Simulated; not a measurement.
GdGa2, one cell by several methods

```
Gd Ga
1.0
     4.22300    0.00000    0.00000
    -2.11150    3.65723    0.00000
     0.00000    0.00000    4.13700
Gd Ga
1 2
Direct
  0.00000 0.00000 0.00000
  0.33333 0.66667 0.50000
  0.66667 0.33333 0.50000
```

Atoms are numbered in the order listed.

The cell is COD entry 1522685, as deposited and not checked against the literature; nothing was relaxed.

Semilocal functionals without a Hubbard term describe localised f shells poorly; where the shell is localised, the real material differs.

The magnetic state is the one reached from the start moments; no search over orders was made, so it needn't be the ground state.

Spin–orbit coupling is left out, though it moves levels of the heavy atoms by tenths of an eV or more.

All numbers are computed: DFT, PBE, PAW with the program's default frozen-core files, scalar-relativistic; DFT, PBE, all-electron PAW with datasets made for the crystal, scalar-relativistic; DFT, PBE, all-electron LAPW, scalar-relativistic.

For PAW: a Γ-centred 10×10×9 k mesh, Fermi–Dirac smearing of 0.05 eV, cutoff 420 eV, spin-polarised from start moments Gd1 7 μB. The crystal-made all-electron datasets (AE datasets) take a cutoff of 300 eV at this cell. LAPW targets a basis error of 0.5 meV/atom. The runs share mesh, smearing and spin set-up. Plane-wave (PAW) pressures include the program's estimate of the Pulay term.

Stress and pressure are positive in compression.

Levels count from the Fermi level.

| quantity | PAW | AE datasets | LAPW |
| --- | --- | --- | --- |
| pressure (GPa) | 1.26 | 1.26 | 1.26 |
| stress xx (GPa) | 1.34 | 1.35 | 1.35 |
| stress zz (GPa) | 1.09 | 1.10 | 1.10 |
| moment of the cell (μB) | 7.155 | 7.154 | 7.154 |
| highest filled spin-up level at M (eV) | -0.699 | -0.698 | -0.698 |
| lowest empty spin-up level at M (eV) | 2.471 | 2.474 | 2.474 |
| highest filled spin-up level at L (eV) | -1.218 | -1.219 | -1.219 |
| lowest empty spin-up level at L (eV) | 2.191 | 2.192 | 2.192 |
| highest filled spin-up level at Γ (eV) | -0.453 | -0.451 | -0.451 |
| lowest empty spin-up level at Γ (eV) | 0.152 | 0.151 | 0.151 |

PAW's pressure differs from the LAPW value by about 0.01 GPa or less.

Cost: 3 timed runs behind this (inputs of 3 atoms) needed 28 s to 1.8 min of wall time each, on one thread (processor not recorded). The program was a development build.
